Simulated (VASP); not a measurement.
# FeI2: relaxation of cell and atoms with BLYP+D4

Crystal: FeI2.

```
I Fe
1.0
     4.04000    0.00000    0.00000
    -2.02000    3.49874    0.00000
     0.00000    0.00000    6.75000
I Fe
2 1
Cartesian
  2.0200 1.1662 5.0625
  0.0000 2.3325 1.6875
  0.0000 0.0000 0.0000
```

```
Program                : VASP 6.6.1
Task                   : relaxation of cell and atoms
Functional             : BLYP
Dispersion             : D4
Potentials or basis    : VASP PAW PBE potentials, release 64 (I, Fe)
Cutoff                 : 600 eV
k mesh                 : 8 × 8 × 4
Occupations            : fermi-dirac, width 0.05 eV
Spin                   : collinear spin, ferromagnetic start
Starting moments       : [0.0, 0.0, 3.0] μB
Further INCAR settings : ALGO = Fast; EDIFF = 1e-07; IBRION = 2; EDIFFG = -0.01; NSW = 60; ISIF = 3
```

The relaxed volume is 30.54 Å³/atom, the relaxed cell is a = 4.003 Å, b = 4.003 Å, c = 6.603 Å, α = 90.00°, β = 90.00°, γ = 120.00° and the space group after relaxing (to 0.05 Å) is P-3m1 (No. 164). The energy gained by relaxing is 10.2 meV/atom, the ionic steps are 5 and the pressure after relaxing is 0.0 GPa. The largest force after relaxing is 0.006 eV/Å. The band gap on the k mesh is none (metal or under the smearing width), the net moment is 4.00 μB per cell and the site moments are I +0.18; Fe +3.36 μB. The valence electrons inside the program's atomic spheres are I 4.34; Fe 6.67 and the dispersion energy per atom is -0.739 eV.

Forces in eV/Å, atoms in the order of the input:
```
I    0.000  0.000  0.006
I    0.000  0.000 -0.006
Fe   0.000  0.000  0.000
```

The path:
```csv
step,energy change (eV),largest force (eV/Å),pressure (GPa),volume (Å³)
1,0.0000,0.3626,-1.75,95.41
2,-0.0293,0.0193,0.39,90.70
3,-0.0301,0.0354,0.07,91.30
4,-0.0305,0.0227,0.04,91.44
5,-0.0307,0.0059,0.00,91.63
```

Final structure:
```
CELL_PARAMETERS angstrom
4.00307 0.00000 0.00000
-2.00154 3.46676 0.00000
0.00000 0.00000 6.60279
ATOMIC_POSITIONS crystal
I 0.66667 0.33333 0.75288
I 0.33333 0.66667 0.24712
Fe 0.00000 0.00000 0.00000
```

Levels at points of the mesh, in eV from the Fermi level:
Spin up:
```tsv
k point	band 9	band 10	band 11	band 12	band 13	band 14	band 15	band 16	band 17
(0.00, 0.00, 0.00)	-1.05	-1.05	-1.02	-0.37	-0.37	3.15	4.23	6.23	6.23
(0.50, 0.00, 0.00)	-2.71	-2.55	-2.53	-1.00	-0.36	2.94	4.70	5.27	6.25
(0.00, 0.00, 0.50)	-2.63	-1.21	-1.21	-0.20	-0.20	4.43	4.43	5.99	5.99
(0.50, 0.00, 0.50)	-2.61	-2.28	-2.25	-0.73	-0.71	2.60	4.38	5.15	6.05
```
Spin down:
| k point | band 6 | band 7 | band 8 | band 9 | band 10 | band 11 | band 12 | band 13 |
| --- | --- | --- | --- | --- | --- | --- | --- | --- |
| (0.00, 0.00, 0.00) | -0.88 | -0.88 | -0.85 | -0.29 | -0.29 | 0.24 | 1.42 | 1.42 |
| (0.50, 0.00, 0.00) | -2.55 | -2.36 | -2.26 | -0.33 | 0.16 | 0.44 | 1.23 | 1.40 |
| (0.00, 0.00, 0.50) | -2.17 | -1.03 | -1.03 | -0.29 | -0.29 | 0.33 | 1.57 | 1.57 |
| (0.50, 0.00, 0.50) | -2.46 | -2.10 | -2.07 | -0.35 | 0.15 | 0.44 | 1.16 | 1.49 |

It took 8.2 min on 1 thread of Intel(R) Xeon(R) Platinum 8488C (Sapphire Rapids) (shared host), peak memory 0.33 GiB.

Caveat: the PAW data sets were made with another functional, which shifts forces and pressure a little; semilocal functionals often make such compounds metallic where correlation or magnetic order opens a gap, which also shifts bond lengths. Spin-orbit coupling is left out, which matters for the levels of I.
